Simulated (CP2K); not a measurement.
The system is MgAl2C2.

```xyz
5
Lattice="3.3770 0.0000 0.0000 -1.6885 2.9246 0.0000 0.0000 0.0000 5.8170" Properties=species:S:1:pos:R:3 pbc="T T T"
Al    1.6885    0.9749    3.6222
Al    0.0000    1.9497    2.1948
Mg    0.0000    0.0000    0.0000
C     1.6885    0.9749    1.5438
C     0.0000    1.9497    4.2732
```

Base run:

```yaml
Program: CP2K 2026.2
Functional: PBE
Potentials_or_basis: POTENTIAL_UZH Al GTH-PBE-q3, Mg GTH-PBE-q10, C GTH-PBE-q4; ccGRB-D basis
Density_cutoff: 19048 eV
k_mesh: 9 × 9 × 5
Occupations: fermi-dirac, width 0.05 eV
Spin: no spin polarisation
```

Its results: band gap on the k mesh 1.62 eV, indirect (least direct gap 2.65 eV); pressure 6.5 GPa; largest force 3.331 eV/Å.

Q: The run is repeated on the same cell with these changes: potentials or basis from POTENTIAL_UZH Al GTH-PBE-q3, Mg GTH-PBE-q10, C GTH-PBE-q4; ccGRB-D basis to POTENTIAL_UZH Al GTH-PBE-q3, Mg GTH-PBE-q10, C GTH-PBE-q4; TZV2P-MOLOPT-PBE-GTH basis; basis sets from Al ccGRB-D-q3, Mg ccGRB-D-q10, C ccGRB-D-q4 to Al TZV2P-MOLOPT-PBE-GTH-q3, Mg TZV2P-MOLOPT-PBE-GTH-q10, C TZV2P-MOLOPT-PBE-GTH-q4. What comes out?

A: Band gap on the k mesh 1.68 eV, indirect (least direct gap 2.62 eV); pressure 2.3 GPa; largest force 3.063 eV/Å.

Caveats: an odd mesh through Γ misses points on the zone boundary, where band edges often lie; the basis of atomic orbitals isn't converged, which shifts pressures, moduli and gaps; forces of over 1 eV/Å show positions far from the minimum, so gaps and moduli don't describe the material at rest.

Run times: of two timed runs behind this (PBE single point; inputs of 5 atoms), the shorter took 83 s of wall time and the longer 3.9 min, on one thread of Arm Neoverse V2. Launch command: `OMP_NUM_THREADS=1 cp2k.psmp -i mgal2c2_scf.inp -o mgal2c2_scf.out`. The hosts were shared with other jobs.
